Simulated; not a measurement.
Ba2H3I (P-3m1) from a database of computed structures was relaxed with 4 functionals, cell and atoms free, the symmetry of the start kept (meshes: PBE 6×6×4, r2SCAN 6×6×4, PBEsol 6×6×4, LDA 6×6×4). Calculated for a static, non-magnetic cell.

The LDA result:
```
Ba H I
1.0
     4.38424    0.00000    0.00000
    -2.19212    3.79686    0.00000
     0.00000    0.00000    7.79274
Ba H I
2 3 1
Direct
  0.66667 0.33333 0.68645
  0.33333 0.66667 0.31355
  0.66667 0.33333 0.35480
  0.33333 0.66667 0.64520
  0.00000 0.00000 0.50000
  0.00000 0.00000 0.00000
```

Space group P-3m1 (No. 164), trigonal; conventional cell a = 4.384 Å, c = 7.793 Å, 21.62 Å³ an atom. Around Ba lie 7 H at 2.55–2.92 Å and 3 I at 3.52 Å; around H lie 4 Ba at 2.55–2.58 Å; around H lie 6 Ba at 2.92 Å; around I lie 6 Ba at 3.52 Å.

Question: Order the functionals by the relaxed volume, smallest first.
A. PBEsol
B. LDA
C. r2SCAN
D. PBE

Answer: B (21.62 Å³/atom), A (22.45 Å³/atom), C (23.78 Å³/atom), D (23.91 Å³/atom).

Question: How does the cell change with PBEsol?

Answer: a = 4.432 Å, c = 7.920 Å; the volume differs by +3.8 % from LDA's. Around Ba lie 7 H at 2.58–2.95 Å and 3 I at 3.57 Å; around H lie 4 Ba at 2.58–2.61 Å; around H lie 6 Ba at 2.95 Å (further sites aren't listed).

Question: How does the cell change with r2SCAN?

Answer: a = 4.510 Å, c = 8.100 Å; the volume differs by +10.0 % from LDA's. Ba is surrounded by 7 H at 2.62–3.00 Å and 3 I at 3.65 Å; H is surrounded by 4 Ba at 2.62–2.65 Å; H is surrounded by 6 Ba at 3.00 Å (further sites aren't listed).

Question: Held at the r2SCAN cell, what mean stress do LDA and PBE find, and does its sign point to their own minimum?

Answer: Yes. LDA -2.76 GPa, and its relaxed volume is -9.1 % from r2SCAN's; PBE +0.12 GPa, and its relaxed volume is +0.5 % from r2SCAN's. Compression counts positive, so a positive stress asks for a larger cell.

Wall-clock times with 6 atoms in the input: LDA single point, 2.2 s; PBE band structure, 3.9 s; PBE relaxation, 8.7 s; LDA relaxation, 10 s; PBEsol relaxation, 12 s; r2SCAN relaxation, 14 s. They ran on 4 threads of Arm Neoverse V1. Launch command: `dft run input.yaml --threads 4 --pin off --max-ram 5529MiB --backend cpu --events-out ev --progress --plain --runs-dir out`. This isn't a like-for-like benchmark. The hosts were shared, and the program was a development build.
